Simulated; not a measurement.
**BiF3 under changes of volume**

One of the cells (11.975 Å³/atom); the others are scaled copies at fixed shape and fractional positions:

```
Bi F
1.0
     0.00000    2.88249    2.88249
     2.88249    0.00000    2.88249
     2.88249    2.88249    0.00000
Bi F
1 3
Direct
  0.00000 0.00000 0.00000
  0.75000 0.75000 0.75000
  0.50000 0.50000 0.50000
  0.25000 0.25000 0.25000
```

The cell comes from a database or a generator and needn't be the stable form of this composition.

- Program: an electronic-structure code
- Functional: PBE
- Potentials or basis: built-in PAW
- Cutoff: 420 eV (not typed: the program's choice for these potentials)
- k mesh: 8 × 8 × 8
- Occupations: fermi-dirac, width 0.05 eV
- Spin: no spin polarisation

```csv
volume (Å³/atom),energy over the lowest point (meV/atom),pressure (GPa),gap on the mesh (eV)
11.256,26.76,11.0,4.44
11.496,?,?,?
11.735,4.41,4.3,4.21
11.975,0.09,1.4,4.10
12.214,0.00,-1.1,3.99
12.454,3.31,-3.4,3.88
12.693,9.84,-5.4,3.77
```

Question: What does the run at 11.496 Å³/atom give?

Answer: Energy over the lowest point 13.11 meV/atom; pressure 7.4 GPa; gap on the mesh 4.33 eV.

Worked out: A Birch-Murnaghan fit of order 3 (a polynomial in V^(-2/3)) to the other rows has its minimum at 12.11 Å³/atom with B0 = V·E''(V) = 127 GPa and B' = 4.7. It gives 13.04 meV/atom at 11.496 Å³/atom, against the run's 13.11, and -dE/dV = 7.4 GPa, against 7.4. A straight line through the other rows of the gap, of slope -5.56 eV per unit of ln V, gives 4.32 eV, against the run's 4.33.

Energies are extrapolated to zero smearing.

Caveats: spin-orbit coupling is left out, which as a rule narrows the gap of such compounds by several tenths of an eV.

A mesh can miss the band edges.

Time and hardware: 7 timed runs behind this (PBE single point; inputs of 4 atoms) took 0.98 to 1.4 s of wall time each (median 1.1 s), on 2 threads of Arm Neoverse V1. Launch command: `dft run input.yaml --threads 2 --pin off --max-ram 5120MiB --backend cpu --events-out ev --progress --plain --runs-dir out`. The hosts were shared with other jobs. The program was a development build.
